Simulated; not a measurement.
Structures of Fe3N: which is lowest?

Plane-wave DFT with scalar-relativistic PAW potentials, cutoff 420 eV, Γ-centred meshes chosen by cell and gap, Gaussian smearing with energies taken to zero width. Every cell was relaxed (cell and atoms) in a run of its own, within the symmetry of its start. Functional: PBE.

Relaxed structures (starts from databases or built by putting these elements on another compound's sites):
A. P6_3/mmc, 8 atoms in the computed cell, a = 3.980 Å, c = 6.068 Å; sites (symmetry × multiplicity) Fe -6m2 × 2 + 3m. × 4, N -6m2 × 2; start: built
B. P6_322, 8 atoms in the computed cell, a = 4.648 Å, c = 4.307 Å; sites (symmetry × multiplicity) Fe .2. × 6, N 3.2 × 2; start: database

Task: Rank them by energy. Could pressure change the order?

Result:
| structure | group | E − E(lowest) (meV/atom) | V (Å³/atom) | gap on mesh (eV) |
| --- | --- | --- | --- | --- |
| B | P6_322 | 0.0 | 10.07 | 0.00 |
| A | P6_3/mmc | 558 | 10.40 | 0.00 |

B is lowest, 558 meV/atom under A. The lowest is also the densest of these, so pressure wouldn't bring one of the others in at first order. Other structures may lie lower than all of these, and vibrations aren't counted.

Moments started parallel, and an antiferromagnetic order may lie lower. Magnetic cells started from one order each; another order can shift an energy by tens of meV per atom.

Cost: of two timed runs behind this (PBE cell relaxation; inputs of 8 atoms), the shorter needed 4.1 min of wall time and the longer 10 min, on one thread of Intel Xeon 6975P-C (Granite Rapids) or Intel Xeon Platinum 8488C (Sapphire Rapids). Launch command: `dft run input.yaml --threads 1 --pin off --max-ram 2560MiB --backend cpu --events-out ev --progress --plain --runs-dir out`. The hosts were shared with other jobs. The program was a development build.
